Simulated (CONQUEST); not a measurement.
## TlCl under changes of volume

One of the cells (28.179 Å³/atom); the others are scaled copies at fixed shape and fractional positions:

```
Tl Cl
1.0
     3.83400    0.00000    0.00000
     0.00000    3.83400    0.00000
     0.00000    0.00000    3.83400
Tl Cl
1 1
Direct
  0.00000 0.00000 0.00000
  0.50000 0.50000 0.50000
```

```yaml
Program: CONQUEST 1.3
Functional: LDA
Potentials_or_basis: PseudoDojo NC LDA, DZ, grid of 32 × 32 × 32 points
k_mesh: 7 × 7 × 7
Occupations: fermi-dirac, width 0.027 eV
Spin: no spin polarisation
```

```csv
volume (Å³/atom),energy over the lowest point (meV/atom),pressure (GPa),gap on the mesh (eV)
26.488,0.00,-0.2,2.32
27.052,?,?,?
27.615,7.17,-1.8,2.36
28.179,14.66,-2.4,2.37
28.743,23.90,-2.8,2.39
29.306,34.67,-3.3,2.40
29.870,47.20,-3.8,2.42
```

Task: What does the run at 27.052 Å³/atom give?

Result: Energy over the lowest point 2.14 meV/atom; pressure -1.0 GPa; gap on the mesh 2.34 eV.

Worked out: A Birch-Murnaghan fit of order 3 (a polynomial in V^(-2/3)) to the other rows has its minimum at 26.35 Å³/atom, just outside them, with B0 = V·E''(V) = 44 GPa and B' = 6.2. It gives 2.27 meV/atom at 27.052 Å³/atom, against the run's 2.14, and -dE/dV = -1.1 GPa, against -1.0. A straight line through the other rows of the gap, of slope 0.807 eV per unit of ln V (its deformation potential), gives 2.34 eV, against the run's 2.34.

Energies are extrapolated to zero smearing.

Caveats: the atomic basis is small; spin-orbit coupling is left out, which as a rule narrows the gap of such compounds by several tenths of an eV; an odd mesh through Γ misses points on the zone boundary, where band edges often lie; the basis of atomic orbitals isn't converged, which shifts pressures, moduli and gaps.

Cost: 7 timed runs behind this (LDA equation of state) took 15 s of wall time each, on one thread of Intel Xeon Platinum 8559C (Emerald Rapids). Launch command: `OMP_NUM_THREADS=1 Conquest`. The hosts were shared with other jobs.
